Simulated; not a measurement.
TlBi2:

```
Bi Tl
1.0
     5.70866    0.00000    0.00000
    -2.85433    4.94385    0.00000
     0.00000    0.00000    3.39376
Bi Tl
2 1
Cartesian
  0.0000 3.2959 1.6969
  2.8543 1.6479 1.6969
  0.0000 0.0000 0.0000
```

The cell is a database's computed one.

| Property | Result |
| --- | --- |
| Program | unnamed code |
| Task | single point |
| Functional | PBEsol |
| Potentials or basis | all-electron LAPW, scalar-relativistic |
| Cutoff | 178 eV (chosen from the basis error) |
| Basis error allowed | 0.001 eV/atom |
| k mesh | 6 × 6 × 8 |
| Occupations | fermi-dirac, width 0.05 eV |
| Spin | no spin polarisation |

On this cell: pressure -1.9 GPa; largest force under 0.003 eV/Å; band gap on the k mesh none (metal or under the smearing width).

The same run follows on a disturbed copy (atoms moved at random, drawn with an rms of 0.05 Å):

```xyz
3
Lattice="5.7087 0.0000 0.0000 -2.8543 4.9438 0.0000 0.0000 0.0000 3.3938" Properties=species:S:1:pos:R:3 pbc="T T T"
Bi    0.0033    3.2833    1.6973
Bi    2.8725    1.6351    1.6545
Tl   -0.0034    0.0127    0.0119
```

Task: What does the disturbed cell give?

Result: The energy (extrapolated to zero smearing) moves by +0.4 meV/atom; pressure -1.9 GPa; largest force 0.049 eV/Å; band gap on the k mesh none (metal or under the smearing width).

Forces in eV/Å, atoms in the order of the input:
```
Bi   0.023  0.016 -0.003
Bi  -0.042  0.016  0.019
Tl   0.019 -0.033 -0.016
```

Stress tensor (GPa, compression positive):
```
-1.83  0.05  0.00
 0.05 -1.83  0.00
 0.00  0.00 -1.95
```

Caveats: spin-orbit coupling is left out, which moves the levels of the heavy elements.

Time and hardware: of two timed runs behind this (PBEsol single point; inputs of 3 atoms), the shorter took 14 s of wall time and the longer 1.8 min, on 2 threads of Arm Neoverse V2. Launch command: `dft run input.yaml --threads 2 --pin off --max-ram 8192MiB --backend cpu --events-out ev --progress --plain --runs-dir out`. The hosts were shared with other jobs. The program was a development build.
